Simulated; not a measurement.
## CsAu: the gap against volume

CsAu, Pm-3m, a = 4.275 Å. The structure is a COD entry; whether it is the stable form wasn't checked. The program: r2SCAN, PAW, 500 eV, Γ-centred 6×6×6 mesh on 2 atoms, Gaussian smearing 0.02 eV; no spin polarisation. Symmetry fixes shape and atoms, so the cell is only scaled; x = ln(V/V0) with V0 = 39.061 Å³/atom. The gap is read at the mesh points alone.

```
      x gap y (eV)
-0.0619       1.238
-0.0305           ?
 0.0000       1.318
 0.0296       1.356
 0.0583       1.393
```

Question: Fit a straight line to the other rows, give the volume deformation potential of the gap and its pressure coefficient, and predict the missing gap. B0 = 14.0 GPa.

Answer: Means x = 0.006500, y = 1.3262; Σ(Δx)² = 0.007938, ΣΔxΔy = 0.01023; the slope is their ratio. y = 1.318 + 1.289 x. The slope is the deformation potential a = dE_g/d ln V = 1.29 eV, and dE_g/dP = −a/B0 = -92.1 meV/GPa. At x = -0.0305 the fit asked for gives 1.279 eV. The run gave 1.279 eV, the same to the digits shown.

Spin-orbit coupling is left out, which matters for the bands of heavy elements. Semilocal functionals give gaps under the measured ones; changes of the gap mostly carry over better.

Wall time of the runs with 2 atoms in the input, where recorded: r2SCAN single point (4 runs), 10 to 11 s each; r2SCAN cell relaxation, 40 s. They ran on one thread of Intel Xeon at 2.5 GHz (Skylake/Cascade Lake). The times give a sense of scale, and aren't a controlled comparison. The hosts were shared, so the times are rough. The program was a development build.
